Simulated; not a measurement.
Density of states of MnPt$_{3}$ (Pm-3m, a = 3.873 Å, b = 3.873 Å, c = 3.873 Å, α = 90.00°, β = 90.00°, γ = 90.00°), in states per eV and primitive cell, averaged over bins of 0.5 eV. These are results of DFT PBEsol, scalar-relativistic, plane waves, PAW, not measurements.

Settings: cutoff 420 eV, Γ-centred mesh 12×12×12 on the computed 4-atom cell, Gaussian smearing of 0.10 eV; collinear spin from starting moments 4.07 0.17 0.17 0.17 μB.

The cell is relaxed at this level. The states (both spins) are summed by tetrahedra on a 18×18×18 mesh at the self-consistent density. Energies are bin centres; the table starts no lower than −8 eV and ends at 6 eV, or lower where the solved bands end.

It is a metal at this level.

```tsv
E − E_F (eV)	total	Pt 5d up	Pt 5d down	Mn 3d up	Mn 3d down	Pt 6s up	Pt 6s down
-7.80	0.72	0.05	0.05	0.00	0.00	0.26	0.25
-7.30	1.05	0.19	0.12	0.02	0.01	0.32	0.31
-6.80	1.82	0.62	0.46	0.06	0.02	0.28	0.27
-6.30	4.20	1.76	1.02	0.22	0.05	0.44	0.35
-5.80	6.23	2.39	2.65	0.27	0.12	0.21	0.37
-5.30	4.97	2.00	2.34	0.21	0.08	0.09	0.12
-4.80	4.09	1.71	1.85	0.21	0.06	0.06	0.07
-4.30	5.29	2.44	2.08	0.39	0.07	0.09	0.07
-3.80	5.95	2.17	2.80	0.38	0.11	0.15	0.14
-3.30	5.94	2.72	1.58	1.13	0.06	0.13	0.12
-2.80	5.83	1.71	2.42	1.07	0.19	0.09	0.14
-2.30	5.99	1.76	2.53	1.03	0.25	0.07	0.13
-1.80	6.53	1.80	2.85	1.31	0.22	0.06	0.09
-1.30	4.43	1.57	1.41	1.00	0.13	0.05	0.06
-0.80	4.89	1.88	1.21	0.93	0.31	0.05	0.10
-0.30	4.64	2.30	0.75	1.21	0.12	0.07	0.04
0.20	2.60	1.20	0.93	0.16	0.06	0.11	0.02
0.70	1.00	0.36	0.21	0.11	0.03	0.12	0.01
1.20	3.58	0.19	0.54	0.09	2.17	0.12	0.08
1.70	4.67	0.09	0.93	0.03	3.02	0.07	0.22
2.20	2.61	0.19	0.45	0.02	1.24	0.18	0.22
2.70	1.26	0.15	0.11	0.02	0.40	0.19	0.07
3.20	1.02	0.10	0.06	0.02	0.24	0.16	0.06
3.70	1.35	0.07	0.10	0.01	0.33	0.14	0.16
4.20	1.06	0.05	0.06	0.01	0.15	0.12	0.14
4.70	0.92	0.04	0.05	0.01	0.09	0.10	0.12
5.20	0.81	0.03	0.03	0.01	0.06	0.10	0.11
5.70	1.07	0.06	0.02	0.01	0.04	0.32	0.10
```

The columns after the total are the main Löwdin projections on the occupied valence shells of the potentials; 2 others are left out. The rest of the total lies in those, in shells that are empty in the free atom, which aren't projected, and between the atoms.

Spin-orbit coupling is left out, which matters for the bands of heavy elements. Only parallel moments were tried here.

Only this magnetic start was tried.

Run times: 3 timed runs behind this took 1.6 s to 1.9 min of wall time each, on 1 to 8 threads of Intel Xeon Platinum 8259CL (Skylake/Cascade Lake), where recorded. Launch command of the longest: `dft run input.yaml --threads 1 --pin off --max-ram 2560MiB --backend cpu --events-out ev --progress --plain --runs-dir out`. Some hosts were shared, and the program was a development build.
